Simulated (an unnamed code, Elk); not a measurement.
Core levels against volume in CdTe

```yaml
crystal:
  lattice:
    - [0.00000, 3.28211, 3.28211]
    - [3.28211, 0.00000, 3.28211]
    - [3.28211, 3.28211, 0.00000]
  atoms:
    - { symbol: Cd, position: [0.00000, 0.00000, 0.00000] }
    - { symbol: Te, position: [0.75000, 0.75000, 0.75000] }
```

Atom numbers follow the list: Cd1, Te2.

Structure from Materials Project entry mp-406 (possibly hypothetical), not relaxed further.

Theory: Elk 11.2.3 with local patches, DFT, PBE, all-electron APW+lo, Dirac cores, scalar-relativistic bands.

The runs use a Γ-centred 7×7×7 k mesh, Fermi–Dirac smearing of 0.0272 eV, R·Kmax = 8 on the mean sphere radius, lmax = 10, no spin polarisation; the unnamed code's LAPW agrees with Elk's plain run of this crystal within 0.15 eV in the gap (where the two part, Elk's levels and gaps are left out).

The cell is scaled evenly. Fractional coordinates are held (clamped ions).

Sphere radii are held at Cd 2.47, Te 2.47 bohr; cores are solved by the Dirac equation on point nuclei.

Only quantities that a quadratic follows smoothly over the whole series are listed; rougher ones are left out.

```csv
ln(V/Vcell),Cd 4s below the valence top (eV),Te 4p3/2 below the valence top (eV)
-0.0619,102.191,105.770
-0.0202,102.087,105.682
-0.0101,102.064,105.662
0.0000,102.042,105.642
0.0100,102.021,105.623
0.0198,102.002,105.605
0.0296,101.983,105.588
0.0392,101.965,105.572
0.0583,101.932,105.540
```

Problem. Fit the series: how does the valence top move against each core level?

Solution. Least-squares fits y = p0 + p1 x + p2 x² to the rows give Cd 4s below the valence top (eV): p1 = -2.14, p2 = 4.3; Te 4p3/2 below the valence top (eV): p1 = -1.9, p2 = 2.6. Were the core levels fixed on an absolute scale, p1 would be the deformation potential of the valence top; they shift too, and differently on each atom.

Problem. One run, at ln(V/Vcell) = -0.0408, is withheld. Predict its row.

Solution. The fits give 102.136, 105.724; the run gave 102.136, 105.725.

Wall times with 2 atoms in the input: unnamed code, 16 s, on one thread of Arm Neoverse N1 or Intel Xeon Platinum 8488C (Sapphire Rapids), where recorded. Each time covers all that its run computed. Some hosts were shared with other jobs. The unnamed code was a development build.
